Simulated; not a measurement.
**Relativity in Na2Te**

```
Na Te
1.0
     0.00000    3.65700    3.65700
     3.65700    0.00000    3.65700
     3.65700    3.65700    0.00000
Na Te
2 1
Direct
  0.25000 0.25000 0.25000
  0.75000 0.75000 0.75000
  0.00000 0.00000 0.00000
```

Atom numbers follow the list: Na1, Na2, Te3.

The conventional cell has a = 7.314 Å, b = 7.314 Å, c = 7.314 Å, α = 90.00°, β = 90.00°, γ = 90.00°. Na (atom 1) has 4 Te at 3.17 Å as nearest neighbours. Around Te (atom 3) lie 8 Na at 3.17 Å.

The cell is COD entry 1010877, as deposited and not checked against the literature; nothing was relaxed. It differs from other determinations.

One fixed cell is solved with PBE by LAPW (all electrons) under different relativistic treatments. Pressure is positive in compression.

Numerical set-up: a Γ-centred 8×8×8 k mesh, Fermi–Dirac smearing of 0.03 eV, basis error target 0.5 meV/atom, no spin polarisation.

```json
{"setting": "scalar-relativistic", "P (GPa)": "0.15", "gap over the k mesh and a high-symmetry path (eV)": "2.05", "lowest level at Γ above −25 eV, from the valence-band top or, without a gap, the Fermi level (eV)": "-23.01"}
{"setting": "non-relativistic", "P (GPa)": "0.41", "gap over the k mesh and a high-symmetry path (eV)": "2.53", "lowest level at Γ above −25 eV, from the valence-band top or, without a gap, the Fermi level (eV)": "-22.96"}
{"setting": "with spin–orbit coupling", "P (GPa)": "0.17", "gap over the k mesh and a high-symmetry path (eV)": "1.81", "lowest level at Γ above −25 eV, from the valence-band top or, without a gap, the Fermi level (eV)": "-23.37"}
```

Timing: 3 timed runs behind this (inputs of 3 atoms) took 4.9 to 99 s of wall time each, on one thread of Intel Xeon at 2.7 GHz (where recorded). Launch command of the longest: `dft run input.yaml --threads 1 --pin off --max-ram 4096MiB --backend cpu --events-out ev --progress --plain --runs-dir out`. Some hosts were shared, and the program was a development build.
